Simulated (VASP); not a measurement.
# MgSe (P6_3mc) in VASP: single point with PBE

Aim: the single point of MgSe with PBE.

Program: VASP 6.6.1. These are calculated values, not measurements. Logs are shortened: lines on timing, memory, paths and dates and some standing lists are left out, and cuts for length are marked.

**1. Starting point**

It takes space group P6_3mc (No. 186, hexagonal). The conventional cell has a = 4.221 Å, b = 4.221 Å, c = 6.817 Å, α = 90.00°, β = 90.00°, γ = 120.00°. Mg (site symmetry 3m) has 4 Se at 2.57 to 2.58 Å as nearest neighbours. Se (site symmetry 3m) is surrounded by 4 Mg at 2.57 to 2.58 Å.

The cell comes from a database or a generator and needn't be the stable form of this composition.

**2. Single point, PBE**

Input file INCAR:

```
PREC     = Accurate       # precision mode
ENCUT    = 520            # plane-wave cutoff, eV
EDIFF    = 1E-7           # SCF threshold, eV
ISMEAR   = 0              # smearing method
SIGMA    = 0.1            # smearing width, eV
LREAL    = F              # projectors in reciprocal space
LASPH    = T              # aspherical terms in the spheres
NELM     = 100            # most SCF steps
ALGO     = Fast           # electronic algorithm
ISIF     = 2              # what is computed and relaxed
LWAVE    = F              # write WAVECAR
LCHARG   = T              # write CHGCAR
GGA      = PE             # functional
LELF     = T              # ELF
LVHAR    = T            
NBANDS   = 16             # bands
```

Input file KPOINTS:

```
Automatic mesh
0
Gamma
  6 6 4
```

Input file POSCAR:

```
MgSe
1.0
    4.2214670000      0.0000000000      0.0000000000
   -2.1107340000      3.6558980000      0.0000000000
    0.0000000000      0.0000000000      6.8167180000
Mg Se
2 2
Direct
    0.6666670000      0.3333330000      0.4983120000
    0.3333330000      0.6666670000      0.9983120000
    0.6666670000      0.3333330000      0.8766880000
    0.3333330000      0.6666670000      0.3766880000
```

Potentials or basis: VASP PAW PBE potentials, release 64 (Mg, Se).

Started as:

```console
cat potpaw_PBE.64/Mg/POTCAR potpaw_PBE.64/Se/POTCAR > POTCAR
mpirun -np 1 vasp_std > vasp.out
```

OUTCAR:

```text
PREC = Accurate
   ENCUT = 520
   EDIFF = 1E-7
   ISMEAR = 0
   LREAL = F
   LASPH = T
   NELM = 100
   ISIF = 2
   GGA = PE

 ion  position               nearest neighbor table
   1  0.667  0.333  0.498-   4 2.57   4 2.57   4 2.57   3 2.58
   2  0.333  0.667  0.998-   3 2.57   3 2.57   3 2.57   4 2.58
   3  0.667  0.333  0.877-   2 2.57   2 2.57   2 2.57   1 2.58
   4  0.333  0.667  0.377-   1 2.57   1 2.57   1 2.57   2 2.58

  LATTYP: Found a hexagonal cell.
 ALAT       =     4.2214670000
 C/A-ratio  =     1.6147746743

  Lattice vectors:

 A1 = (   4.2214670000,   0.0000000000,   0.0000000000)
 A2 = (  -2.1107340000,   3.6558980000,   0.0000000000)
 A3 = (   0.0000000000,   0.0000000000,   6.8167180000)

Analysis of symmetry for initial positions (statically):
=====================================================================
 Subroutine PRICEL returns:
 Original cell was already a primitive cell.

 Routine SETGRP: Setting up the symmetry group for a
 hexagonal supercell.

 Subroutine GETGRP returns: Found 12 space group operations
 (whereof  6 operations were pure point group operations)
 out of a pool of 24 trial point group operations.

The static configuration has the point symmetry C_3v.
 The point group associated with its full space group is C_6v.

Analysis of symmetry for dynamics (positions and initial velocities):
=====================================================================
 Subroutine PRICEL returns:
 Original cell was already a primitive cell.

 Routine SETGRP: Setting up the symmetry group for a
 hexagonal supercell.

 Subroutine GETGRP returns: Found 12 space group operations
 (whereof  6 operations were pure point group operations)
 out of a pool of 24 trial point group operations.

The dynamic configuration has the point symmetry C_3v.
 The point group associated with its full space group is C_6v.

 Subroutine INISYM returns: Found 12 space group operations
 (whereof  6 operations are pure point group operations),
 and found     1 'primitive' translations

----------------------------------------------------------------------------------------

                                     Primitive cell

  volume of cell :     105.2041

  direct lattice vectors                    reciprocal lattice vectors
     4.221467000  0.000000000  0.000000000     0.236884476  0.136765336  0.000000000
    -2.110734000  3.655898000  0.000000000     0.000000000  0.273530607  0.000000000
     0.000000000  0.000000000  6.816718000     0.000000000  0.000000000  0.146698162

  length of vectors
     4.221467000  4.221467542  6.816718000     0.273530642  0.273530607  0.146698162

  position of ions in fractional coordinates (direct lattice)
     0.666667000  0.333333000  0.498312000
     0.333333000  0.666667000  0.998312000
     0.666667000  0.333333000  0.876688000
     0.333333000  0.666667000  0.376688000

  ion indices of the primitive-cell ions
   primitive index   ion index
                 1           1
                 2           2
                 3           3
                 4           4

----------------------------------------------------------------------------------------

 KPOINTS: Automatic mesh

Automatic generation of k-mesh.
 Grid dimensions read from file:
 generate k-points for:    6    6    4

 Generating k-lattice:

  Cartesian coordinates                     Fractional coordinates (reciprocal lattice)
     0.039480746  0.022794223  0.000000000     0.166666667 -0.000000000  0.000000000
     0.000000000  0.045588435  0.000000000     0.000000000  0.166666667  0.000000000
     0.000000000  0.000000000  0.036674540     0.000000000  0.000000000  0.250000000

  Length of vectors
     0.045588440  0.045588435  0.036674540

  Shift w.r.t. Gamma in fractional coordinates (k-lattice)
     0.000000000  0.000000000  0.000000000

 Subroutine IBZKPT returns following result:
 ===========================================

 Found     21 irreducible k-points:

 Following reciprocal coordinates:
            Coordinates               Weight
  0.000000  0.000000  0.000000      1.000000
  0.166667  0.000000  0.000000      6.000000
  0.333333  0.000000  0.000000      6.000000
  0.500000  0.000000  0.000000      3.000000
  0.166667  0.166667  0.000000      6.000000
  0.333333  0.166667  0.000000     12.000000
[... 13 lines left out ...]
  0.333333  0.166667  0.500000     12.000000
  0.333333  0.333333  0.500000      2.000000
   k-points           NKPTS =     21   k-points in BZ     NKDIM =     21   number of bands    NBANDS=     16
   number of dos      NEDOS =    301   number of ions     NIONS =      4
   total plane-waves  NPLWV =  55296
   dimension x,y,z NGX =    32 NGY =   32 NGZ =   54
   dimension x,y,z NGXF=    64 NGYF=   64 NGZF=  108
   ions per type =               2   2
   NGX,Y,Z   is equivalent  to a cutoff of  12.60, 12.60, 13.17 a.u.
   NGXF,Y,Z  is equivalent  to a cutoff of  25.20, 25.20, 26.34 a.u.
 SYSTEM =  unknown system
   PREC   = accura    normal or accurate (medium, high low for compatibility)
   ISTART =      0    job   : 0-new  1-cont  2-samecut
   ICHARG =      2    charge: 1-file 2-atom 10-const
   ISPIN  =      1    spin polarized calculation?
   LNONCOLLINEAR =      F non collinear calculations
   LSORBIT =      F    spin-orbit coupling
   LASPH  =      T    aspherical Exc in radial PAW
   ENCUT  =  520.0 eV  38.22 Ry    6.18 a.u.   7.85  7.85 12.67*2*pi/ulx,y,z
   NELM   =    100;   NELMIN=  2; NELMDL= -5     # of ELM steps
   EDIFF  = 0.1E-06   stopping-criterion for ELM
   LREAL  =      F    real-space projection
   EDIFFG = 0.1E-05   stopping-criterion for IOM
   NSW    =      0    number of steps for IOM
   IBRION =     -1    ionic relax: 0-MD 1-quasi-New 2-CG
   NFREE  =      0    steps in history (QN), initial steepest desc. (CG)
   ISIF   =      2    stress and relaxation
   ISYM   =      2    0-nonsym 1-usesym 2-fastsym
   POTIM  = 0.5000    time-step for ionic-motion
   TEBEG  =    0.0;   TEEND  =   0.0 temperature during run
   PSTRESS=    0.0 pullay stress
   NELECT =      16.0000    total number of electrons
   NUPDOWN=      -1.0000    fix difference up-down
   EMIN   =  10.00;   EMAX   =-10.00  energy-range for DOS
   EFERMI =   0.00;   METHOD = LEGACY
   ISMEAR =     0;   SIGMA  =   0.10  broadening in eV -4-tet -1-fermi 0-gaus
   EFERMI_NEDOS =   21; number of points for ismear=-14 and -15
   IALGO  =     68    algorithm
   IMIX   =      4    mixing-type and parameters
     AMIX     =   0.40;   BMIX     =  1.00
     AMIX_MAG =   1.60;   BMIX_MAG =  1.00
  volume/ion in A,a.u.               =      26.30       177.49
  Fermi-wavevector in a.u.,A,eV,Ry     =   0.873851  1.651338 10.389613  0.763615
  Thomas-Fermi vector in A             =   1.993299
   LORBIT       =      0    0 simple, 1 ext, 2 COOP (PROOUT), +10 PAW based schemes
   GGA     = PE    functional components
   LHFCALC =     F    Hartree Fock is set to
   AEXX    =    0.0000 exact exchange contribution
   IVDW    =     0    specifies the selected vdW correction
   LEPSILON=     F    determine dielectric tensor
   LRPA    =     F    only Hartree local field effects (RPA)
 non-spin polarized calculation
 RMM-DIIS sequential band-by-band and
 Gauss-broadening in eV      SIGMA  =   0.10
  energy-cutoff  :      520.00
  volume of cell :      105.20
 maximum number of plane-waves:      2850
 NGX is ok and might be reduce to    32
   NGX = 15   NGY = 15   NGZ = 25

 number of electron      16.0000000 magnetization

 Free energy of the ion-electron system (eV)
  ---------------------------------------------------
  ext. energy  EPLUGINS =         0.00000000
  ---------------------------------------------------
  free energy    TOTEN  =       -15.05148952 eV

  energy without entropy =      -15.05148952  energy(sigma->0) =      -15.05148952

 E-fermi :   1.1868     XC(G=0):  -8.1717

 val. band max:        0.7277231658   @ k =   0.0000   0.0000   0.0000
 cond. band min:       3.3860469405   @ k =   0.0000   0.0000   0.0000
 fundamental gap:      2.6583237746
 Fermi energy:         1.1868065111

 k-point     1 :       0.0000    0.0000    0.0000
  band No.  band energies     occupation
      1     -10.9404      2.00000
      2     -10.3611      2.00000
      3      -2.5239      2.00000
      4       0.2277      2.00000
      5       0.2277      2.00000
      6       0.6671      2.00000
[... 8 lines left out ...]
     15       8.5456      0.00000
     16       9.5143      0.00000

 k-point     2 :       0.1667    0.0000    0.0000
  band No.  band energies     occupation
      1     -10.8289      2.00000
      2     -10.3060      2.00000
      3      -2.3237      2.00000
      4      -0.5942      2.00000
      5      -0.2326      2.00000
      6       0.0093      2.00000
[... 8 lines left out ...]
     15       8.5518      0.00000
     16       8.9270      0.00000

 k-point     3 :       0.3333    0.0000    0.0000
  band No.  band energies     occupation
      1     -10.5676      2.00000
      2     -10.2125      2.00000
      3      -1.9589      2.00000
      4      -1.6128      2.00000
      5      -1.3030      2.00000
      6      -0.3348      2.00000
[... 8 lines left out ...]
     15       8.8248      0.00000
     16      10.1024      0.00000

 k-point     4 :       0.5000    0.0000    0.0000
  band No.  band energies     occupation
      1     -10.3918      2.00000
      2     -10.1983      2.00000
      3      -2.3103      2.00000
      4      -1.7964      2.00000
      5      -1.1919      2.00000
      6      -0.4803      2.00000
[... 8 lines left out ...]
     15       9.0805      0.00000
     16      10.7825      0.00000

 k-point     5 :       0.1667    0.1667    0.0000
  band No.  band energies     occupation
      1     -10.6406      2.00000
      2     -10.2316      2.00000
      3      -1.9771      2.00000
      4      -1.2387      2.00000
      5      -1.2049      2.00000
      6      -0.3299      2.00000
[... 8 lines left out ...]
     15       9.1181      0.00000
     16       9.1477      0.00000

 k-point     6 :       0.3333    0.1667    0.0000
  band No.  band energies     occupation
      1     -10.3987      2.00000
      2     -10.1931      2.00000
      3      -2.0475      2.00000
      4      -1.6845      2.00000
      5      -1.2100      2.00000
      6      -0.8742      2.00000
[... 8 lines left out ...]
     15       9.0427      0.00000
     16      10.0257      0.00000
[... 210 lines left out ...]
 k-point    18 :       0.5000    0.0000    0.5000
  band No.  band energies     occupation
      1     -10.2936      2.00000
      2     -10.2936      2.00000
      3      -2.4049      2.00000
      4      -2.4049      2.00000
      5      -0.1309      2.00000
      6      -0.1309      2.00000
[... 8 lines left out ...]
     15       9.6049      0.00000
     16       9.6049      0.00000

 k-point    19 :       0.1667    0.1667    0.5000
  band No.  band energies     occupation
      1     -10.4440      2.00000
      2     -10.4440      2.00000
      3      -1.7868      2.00000
      4      -1.7868      2.00000
      5      -0.2906      2.00000
      6      -0.2906      2.00000
[... 8 lines left out ...]
     15       8.9941      0.00000
     16       8.9941      0.00000

 k-point    20 :       0.3333    0.1667    0.5000
  band No.  band energies     occupation
      1     -10.2949      2.00000
      2     -10.2949      2.00000
      3      -2.2180      2.00000
      4      -2.2180      2.00000
      5      -0.6948      2.00000
      6      -0.6948      2.00000
[... 8 lines left out ...]
     15       9.5159      0.00000
     16       9.5159      0.00000

 k-point    21 :       0.3333    0.3333    0.5000
  band No.  band energies     occupation
      1     -10.2438      2.00000
      2     -10.2438      2.00000
      3      -2.1250      2.00000
      4      -2.1250      2.00000
      5      -1.2346      2.00000
      6      -1.2346      2.00000
[... 8 lines left out ...]
     15       9.5017      0.00000
     16       9.5017      0.00000

------------------------ aborting loop because EDIFF is reached ----------------------------------------

  FORCE on cell =-STRESS in cart. coord.  units (eV):
  Direction    XX          YY          ZZ          XY          YZ          ZX
  --------------------------------------------------------------------------------------
  -------------------------------------------------------------------------------------
  Total        0.7125907      0.7125908      0.6923336     -0.0000001      0.0000000      0.0000000
  in kB       10.8522034     10.8522054     10.5437036     -0.0000015      0.0000000      0.0000000
  external PRESSURE =      10.7493708 kB  Pullay stress =       0.0000000 kB

 VOLUME and BASIS-vectors are now :
 -----------------------------------------------------------------------------
  energy-cutoff  :      520.00
  volume of cell :      105.20
      direct lattice vectors                 reciprocal lattice vectors
     4.221467000  0.000000000  0.000000000     0.236884476  0.136765336  0.000000000
    -2.110734000  3.655898000  0.000000000     0.000000000  0.273530607  0.000000000
     0.000000000  0.000000000  6.816718000     0.000000000  0.000000000  0.146698162

 POSITION                                       TOTAL-FORCE (eV/Angst)
 -----------------------------------------------------------------------------------
      2.11074      1.21863      3.39685        -0.000000      0.000000     -0.010358
     -0.00000      2.43727      6.80521        -0.000000      0.000000     -0.010358
      2.11074      1.21863      5.97613         0.000000      0.000000      0.010358
     -0.00000      2.43727      2.56778         0.000000     -0.000000      0.010358
 -----------------------------------------------------------------------------------
    total drift:                               -0.000750      0.000433     -0.000305

  FREE ENERGIE OF THE ION-ELECTRON SYSTEM (eV)
  ---------------------------------------------------
  free  energy   TOTEN  =       -15.0514895207 eV

  energy  without entropy=      -15.0514895207  energy(sigma->0) =      -15.05148952
```

Run time: 39 s. Hardware: 1 thread of Intel Xeon Platinum 8259CL at 2.50GHz (Skylake/Cascade Lake), shared host; peak memory 0.23 GiB.

Results:

```
Free energy            : -15.0515 eV
Pressure               : 1.1 GPa
Largest force          : 0.010 eV/Å
Band gap on the k mesh : 2.66 eV, direct
```

Forces on the atoms (eV/Å):
```
Mg   0.000  0.000 -0.010
Mg   0.000  0.000 -0.010
Se   0.000  0.000  0.010
Se   0.000  0.000  0.010
```

PBE gaps usually lie below the measured ones, often by a third to a half.
